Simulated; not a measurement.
**Mechanical response of Cu (Fm-3m)**

```yaml
crystal:
  lattice:
    - [0.00000, 1.78850, 1.78850]
    - [1.78850, 0.00000, 1.78850]
    - [1.78850, 1.78850, 0.00000]
  atoms:
    - { symbol: Cu, position: [0.00000, 0.00000, 0.00000] }
```

The conventional cell has a = 3.577 Å, b = 3.577 Å, c = 3.577 Å, α = 90.00°, β = 90.00°, γ = 90.00°. Cu (atom 1) is surrounded by 12 Cu at 2.53 Å.

Computed, not measured; unless marked otherwise by r²SCAN, all-electron LAPW, scalar-relativistic. k mesh 26×26×26, strains of ±0.005, Fermi-Dirac smearing of 0.100 eV, basis error target 1 meV/atom. The cell was relaxed by PAW under this functional.

The cell is cubic and carries a residual pressure of -0.13 GPa at this level. Each strain component that symmetry leaves independent is applied at ±0.005, the ions relax wherever a strain frees them, and the stress (tension positive, GPa) is read. Shears are engineering strains, γ = 2ε.

| strain | size | σxx | σyy | σzz | σyz | σxz | σxy |
| --- | --- | --- | --- | --- | --- | --- | --- |
| xx | -0.005 | -0.8963 | -0.5913 | -0.5913 | 0.0000 | 0.0000 | 0.0000 |
| xx | +0.005 | 1.1231 | 0.8159 | 0.8159 | 0.0000 | 0.0000 | 0.0000 |
| yz | -0.005 | 0.1260 | 0.1188 | 0.1188 | -0.4736 | 0.0000 | 0.0000 |
| yz | +0.005 | 0.1260 | 0.1188 | 0.1188 | 0.4736 | 0.0000 | 0.0000 |

A central difference gives one constant, for example C11 ≈ (1.1231 − (-0.8963))/(0.01) = 201.9 GPa; the program then imposes the crystal's symmetry on the whole matrix.

(1) What are the independent elastic constants?

(2) Do they meet the Born conditions?

(3) What moduli does a random aggregate of grains have?

(4) With the density of 9.222 g/cm³, how fast does sound travel, and what Debye temperature follows?

(5) How far do the constants move if PAW replaces LAPW in the same cell?

(6) What happens at 20 GPa (cell relaxed there)?

Results:

(1) C11 = 201.9, C12 = 140.7, C44 = 94.7 GPa.

(2) C11 − C12 = 61.2, C11 + 2C12 = 483.4 and C44 = 94.7 GPa must all be positive, so the crystal is elastically stable; that says nothing yet of its phonons.

(3) B = (C11 + 2C12)/3 = 161.1 GPa. G_V = (C11 − C12 + 3C44)/5 = 69.1 and G_R = 5(C11 − C12)C44/(4C44 + 3(C11 − C12)) = 51.5, so G_H = 60.3 GPa. Then E = 9BG/(3B + G) = 160.9 GPa, ν = (3B − 2G)/(6B + 2G) = 0.334 and B/G = 2.67, on the ductile side of Pugh's 1.75 (a rule of thumb).

(4) 

```tsv
direction	slow (m/s)	middle (m/s)	fast (m/s)
[100]	3205	3205	4679
[110]	1822	3205	5371
[111]	2374	2374	5583
```

The mean of v⁻³ over directions and branches gives v_m = 2813 m/s and θ_D = (ħ/k_B) v_m (6π²n)^(1/3) = 372 K, n being atoms per volume. Young's modulus spans 86 to 238 GPa over directions, and the universal anisotropy index is 1.70.

(5) 

| constant | LAPW (GPa) | PAW (GPa) | difference |
| --- | --- | --- | --- |
| C11 | 201.9 | 203.2 | 1.3 |
| C12 | 140.7 | 142.4 | 1.7 |
| C44 | 94.7 | 94.5 | -0.2 |

(6) The volume falls to 0.9080 of its value, and C11 = 308.2, C12 = 228.1, C44 = 136.8 GPa (slopes of the stress), in this structure whether or not another phase takes over.

Limits of these numbers: responses of metals move with mesh and smearing; the frozen-core PAW files of the compared runs were fitted under PBE, their cores solved anew for this functional.

Run times: 3 timed runs behind this (r2SCAN elastic-constant) took 3.1 to 10 min of wall time each, on one thread of Arm Neoverse V2. Launch command: `dft run input.yaml --threads 1 --pin off --max-ram 2560MiB --backend cpu --events-out ev --progress --plain --runs-dir out`. The hosts were shared with other jobs. The program was a development build.
